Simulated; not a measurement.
**InGaAs₂ (P-4m2), rigid cleavage**

The calculation used DFT PBEsol, scalar-relativistic, plane waves, PAW. The runs took a 420 eV cutoff, a Γ-centred 7×11×5 mesh and Gaussian smearing (0.15 eV). No spin polarisation. Energies are free energies at this smearing, counted from the undisturbed cell; pressure is positive in compression.

The undisturbed cell (as given, not relaxed at this level; it stands at -2.7 GPa, and it needn't be the usual structure):

```yaml
crystal:
  lattice:
    - [-4.22500, 0.00000, 5.96215]
    - [0.00000, -4.22500, 0.00000]
    - [8.45000, 0.00000, 5.96215]
  atoms:
    - { symbol: In, position: [0.33333, 0.00000, 0.87807] }
    - { symbol: In, position: [0.00000, 0.00000, 0.21140] }
    - { symbol: In, position: [0.66667, 0.00000, 0.54473] }
    - { symbol: Ga, position: [0.83333, 0.50000, 0.87807] }
    - { symbol: Ga, position: [0.50000, 0.50000, 0.21140] }
    - { symbol: Ga, position: [0.16667, 0.50000, 0.54473] }
    - { symbol: As, position: [0.34565, 0.00000, 0.13423] }
    - { symbol: As, position: [0.01232, 0.00000, 0.46756] }
    - { symbol: As, position: [0.67898, 0.00000, 0.80089] }
    - { symbol: As, position: [0.15435, 0.50000, 0.78858] }
    - { symbol: As, position: [0.82102, 0.50000, 0.12191] }
    - { symbol: As, position: [0.48768, 0.50000, 0.45524] }
```

The cut lies on the cell's a–b face, a (1 0 1) plane (indices in the standard cell, whose axes needn't be the Cartesian ones shown) of area 30.87 Å², between layers 2.52 Å apart. Vector c is lengthened by d along the normal with the atoms' Cartesian places fixed: one unrelaxed cut a cell. The cell is metallic on the mesh throughout.

```
d (Å) energy (J/m²) traction dE/dd (GPa)
 0.00           0.00                   2.7
 0.50           0.49                  12.9
 1.00              ?                     ?
 2.00           1.74                   3.2
 3.00           1.90                   0.6
```

(1) Give the withheld values.

## Answers

(1) energy (J/m²) at d (Å) = 1.00: 1.09; traction dE/dd (GPa) at d (Å) = 1.00: 10.3.

Cost: 5 runs of about 56 core-minutes in all, on Intel Xeon Processor @ 2.50GHz (Skylake/Cascade Lake) (shared hosts).